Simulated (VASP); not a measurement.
Runs of VASP 6.6.1 on CdAs2. It takes space group I4_122 (No. 98, tetragonal). Conventional cell: a = 7.964 Å, b = 7.964 Å, c = 4.670 Å, α = 90.00°, β = 90.00°, γ = 90.00°. Around Cd (site symmetry 222) lie 4 As at 2.69 Å. Around As (site symmetry 2) lie 2 As at 2.45 Å and 2 Cd at 2.69 Å. The cell is a database's computed one.

```tsv
task	level	potentials or basis	spin	cell	k mesh	cutoff (eV)	monkhorst-Pack mesh	gap on the mesh (eV)	pressure (GPa)	largest force (eV/Å)
relaxation of cell and atoms	PBEsol	VASP PAW PBE potentials, release 64 (Cd, As)	off	relaxed	8 × 8 × 8	600	-	0.26	0.0	-
band structure	PBE	VASP PAW PBE potentials, release 64 (Cd, As)	SOC, no magnetisation	I4_122, 24.7 Å³/atom	8 × 8 × 8	520	-	-	3.1	0.10
band structure	PBE	VASP PAW PBE potentials, release 64 (Cd, As)	off	I4_122, 24.7 Å³/atom	8 × 8 × 8	520	-	0.32	3.1	0.10
band structure	TB-mBJ	VASP PAW PBE potentials, release 64 (Cd, As)	off	I4_122, 24.7 Å³/atom	8 × 8 × 8	520	-	0.96	-	-
band structure	LDA	VASP PAW LDA potentials, release 64 (Cd, As)	off	I4_122, 24.7 Å³/atom	8 × 8 × 8	520	-	(a)	-1.8	0.10
optical spectrum	PBE	VASP PAW PBE potentials, release 64 (Cd, As)	off	I4_122, 24.7 Å³/atom	8 × 8 × 8	520	-	0.32	3.1	0.10
```

Alike in all rows: smearing gaussian 0.03 eV.

Estimate the missing entries.

(a) 0.21.

Caveats: the PAW data sets were made with another functional, which shifts forces and pressure a little (some runs); independent-particle spectra lack excitons (some runs).

A k mesh can miss the band edges, and rows without SOC leave out spin-orbit coupling on As, Cd.

Time and hardware: 6 timed runs behind this (inputs of 6 atoms) took 2.8 to 25 min of wall time each (median 4.9 min), on 4 MPI ranks of Intel Xeon Platinum 8375C (Ice Lake). For example: PBEsol cell relaxation, 4 min; PBE band structure, 4.8 min; LDA band structure, 5.1 min; TB-mBJ band structure, 8.7 min; PBE band structure with spin-orbit coupling, 25 min. The times give a sense of scale, and aren't a controlled comparison. The hosts were shared with other jobs.
